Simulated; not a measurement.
A first try at a run that restarts from a saved state of LaS2, space group P4/nmm, using the program through its Python package.

The script, `restart_las2.py`:
```python
'''A run of LaS2 that can be started again.'''

import dft as az
import numpy as np


def main() -> None:
    vectors = np.array([
        [4.046343, 0.0, 0.0],
        [0.0, 4.046343, 0.0],
        [0.0, 0.0, 8.317678],
    ])
    crystal = (
        az.Lattice.of(vectors)
        .atom('La', [0.0, 0.5, 0.724233])
        .atom('La', [0.5, 0.0, 0.275767])
        .atom('S', [0.0, 0.5, 0.363972])
        .atom('S', [0.5, 0.0, 0.636028])
        .atom('S', [0.0, 0.0, 0.0])
        .atom('S', [0.5, 0.5, 0.0])
    )

    model = (
        crystal.calculation()
        .functional('lda')
        .pseudopotentials('paw')
        .basis(38 * az.Ry)
        .kpoints(4, 4, 2, center='gamma')
        .occupations(az.OccupationsMethod.FIXED)
        .forces()
        .checkpoint(write='ground.run')
    )
    with az.exiting_at_sigterm():
        done = model.run(threads=1, backend='cpu', resume=True)
    print('returned:', type(done).__name__)
    print(f'F = {done.report["free_energy_ev"]:.5f} eV, {done.report["n_iterations"]} iterations')


if __name__ == '__main__':
    main()
```

Running `python restart_las2.py` prints:
```text
RunWarning: iter 1: σ=0 fill of 23 bands saw a band overlap (occupied 10.9590 eV > unoccupied 7.6570 eV) — on an unconverged iterate often a transient of an unconverged empty band; one that stands at [...]
RunWarning: a fill by count may have filled part of one level: at k-index 9 the highest filled band, 9.701605 eV, and the lowest empty band, 9.701605 eV, stand 0.000e0 eV apart, within the solve's [...]
RunWarning: the bands overlap at the fill by count (23 filled at each k-point of a channel): the highest filled level, 11.029526 eV at k-index 10, stands 3.4445 eV over the lowest empty one, 7.584991 [...]
returned: RunOutcome
F = -15640.59052 eV, 7 iterations
```
(Warnings from the package without file and line, shortened.)

`python restart_las2.py` gives:
```text
returned: CompletedStep
F = -15640.59052 eV, 7 iterations
```

No error stopped it. What is wrong with the input all the same?

The fault: fixed occupations, though the bands overlap at this level of theory. Mended:

```diff
--- before
+++ after
@@ -28,3 +28,3 @@
         .kpoints(4, 4, 2, center='gamma')
-        .occupations(az.OccupationsMethod.FIXED)
+        .occupations('fermi_dirac', width=0.05)
         .forces()
```

With that change:

```console
$ python restart_las2.py
returned: RunOutcome
F = -15641.52692 eV, 6 iterations
```

```console
$ python restart_las2.py
returned: CompletedStep
F = -15641.52692 eV, 6 iterations
```

Notes:
- Total energies depend on the potentials; only differences at equal settings carry meaning. A total without «per atom» is that of the cell as typed.
- The mesh is modest for a metal, so energies can be off by several to tens of meV an atom and pressures by half a GPa or more; differences at equal mesh fare better.
- This cell is a computed structure, which may not be the phase found in nature.
- Finished in 5.1 s on 1 thread of Arm Neoverse V1, on a shared host, peak memory 0.46 GiB.
